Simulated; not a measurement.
**CsAu: strong compression**

The task here is to estimate one member of a computed series from the others.

Method: DFT r²SCAN, with the methods named in each step.

1 further run of the same task is left out (it didn't finish).

## The system as given

The structure is cubic, space group Pm-3m (No. 221). The conventional cell has a = 4.283 Å, b = 4.283 Å, c = 4.283 Å, α = 90.00°, β = 90.00°, γ = 90.00°. Around Cs (site symmetry m-3m) lie 8 Au at 3.71 Å. Au (site symmetry m-3m) is surrounded by 8 Cs at 3.71 Å.

As a file:

```cif
data_structure
_symmetry_space_group_name_H-M 'Pm-3m'
_symmetry_Int_Tables_number 221
_cell_length_a 4.2829
_cell_length_b 4.2829
_cell_length_c 4.2829
_cell_angle_alpha 90.000
_cell_angle_beta 90.000
_cell_angle_gamma 90.000
_cell_volume 78.56
loop_
_atom_site_label
_atom_site_type_symbol
_atom_site_symmetry_multiplicity
_atom_site_Wyckoff_symbol
_atom_site_fract_x
_atom_site_fract_y
_atom_site_fract_z
_atom_site_occupancy
Cs1 Cs 1 a 0.00000 0.00000 0.00000 1
Au1 Au 1 b 0.50000 0.50000 0.50000 1
```

The file gives the conventional cell by its symmetry; the runs use the cell typed in the input.

Whether this phase is the stable one at these pressures isn't tested.

Atoms are numbered in the order of the input: Cs1, Au2.

The first run:

input.yaml reads:

```yaml
crystal:
  lattice:
    - [4.28285436, 0.0, 0.0]
    - [0.0, 4.28285436, 0.0]
    - [0.0, 0.0, 4.28285436]
  atoms:
    - { symbol: Cs, position: [0.0, 0.0, 0.0] }
    - { symbol: Au, position: [0.5, 0.5, 0.5] }
kpoints:
  mp_grid: { grid: [7, 7, 7] }
  band_path:
    path:
      - [0.0, 0.0, 0.0]
      - [0.0, 0.5, 0.0]
      - [0.5, 0.5, 0.0]
      - [0.0, 0.0, 0.0]
      - [0.5, 0.5, 0.5]
      - [0.0, 0.5, 0.0]
      - [0.5, 0.5, 0.5]
      - [0.5, 0.5, 0.0]
    npoints: 14
scf:
  occupations: { method: fermi_dirac, width: 0.03 }
hamiltonian:
  xc: r2scan
  pseudopotentials: { kind: all_electron, lapw: { basis_error: 0.001 } }
output:
  forces: true
  stress: true
  eigenvalues: true
  populations: true
```

Launch:

```bash
$ dft run input.yaml --threads 1 --pin off --max-ram 2048MiB --backend cpu --events-out ev --progress --plain --runs-dir out
```

Among the steps run: The reference volume, LAPW; Volume scaled by 1, crystal datasets; Volume scaled by 0.9, LAPW; Volume scaled by 0.7, LAPW; Volume scaled by 0.4, LAPW; Volume scaled by 0.4, crystal datasets.

One table of the session follows, with a row left open; its other results are not shown here.

```
          method  volume over the first  volume (Å³/atom)  pressure (GPa)
            LAPW                      1            39.280           -0.08
            LAPW                    0.9            35.352            1.78
            LAPW                    0.7            27.496           11.99
            LAPW                    0.4            15.712          133.68
             PAW                      1            39.280           -0.08
             PAW                    0.9            35.352            1.78
             PAW                    0.7            27.496           11.99
             PAW                    0.4                 ?               ?
crystal datasets                      1            39.280           -0.08
crystal datasets                    0.4            15.712          133.68
```

**Question.** Estimate the row for PAW, 0.4.

As computed: volume (Å³/atom): 15.712; pressure (GPa): 133.73.

To keep in mind: Rows by PAW come from runs of the same series that aren't printed here. Warnings in the runs' records: gradients without spin orbit, stress scf threshold loose, crystal datasets made.

Time and hardware: 14 timed runs behind this (inputs of 2 atoms) took 2.9 to 22 s of wall time each (median 9.3 s), on one thread of Intel Xeon at 2.6 GHz (Ice Lake). The hosts were shared with other jobs. The program was a development build.
